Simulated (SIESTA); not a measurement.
Crystal: PdPt.

```
Pt Pd
1.0
     1.38340    0.79871    4.56037
    -1.38340    0.79871    4.56037
     0.00000   -1.59741    4.56037
Pt Pd
1 1
Direct
  0.50000 0.50000 0.50000
  0.00000 0.00000 0.00000
```

The cell comes from a database or a generator and needn't be the stable form of this composition.

Base run:

| Quantity | Value |
| --- | --- |
| Program | SIESTA 5.4.2 |
| Functional | PBE |
| Potentials or basis | PseudoDojo 0.4 standard (PBE files) |
| Basis | DZP (energy shift 0.003 Ry; two zetas on semicore shells) |
| Grid cutoff | 800 Ry |
| Energy shift | 0.003 Ry |
| k mesh | 11 × 11 × 11 |
| Occupations | fermi-dirac, width 0.05 eV |
| Spin | no spin polarisation |

Its results: band gap on the k mesh none (metal or under the smearing width); pressure 6.2 GPa.

Q: The run is repeated on the same cell with these changes: functional from PBE to PBEsol; potentials or basis from PseudoDojo 0.4 standard (PBE files) to PseudoDojo 0.4 standard (PBEsol files). What comes out?

A: Band gap on the k mesh none (metal or under the smearing width); pressure -4.1 GPa.

Caveats: short orbitals over semicore shells can move pressures by several GPa; the basis of atomic orbitals isn't converged, which shifts pressures, moduli and gaps; spin-orbit coupling is left out, which moves the levels of the heavy elements (some runs).

Wall time of the runs with 2 atoms in the input: PBEsol band structure, 3.1 min on one thread of Intel Xeon 6975P-C (Granite Rapids); PBE single point, 4.5 min on one thread of Arm Neoverse V1. Launch command: `siesta PdPt.fdf > PdPt.out 2>&1`. The times give a sense of scale, and aren't a controlled comparison. The hosts were shared with other jobs, which can slow a run.
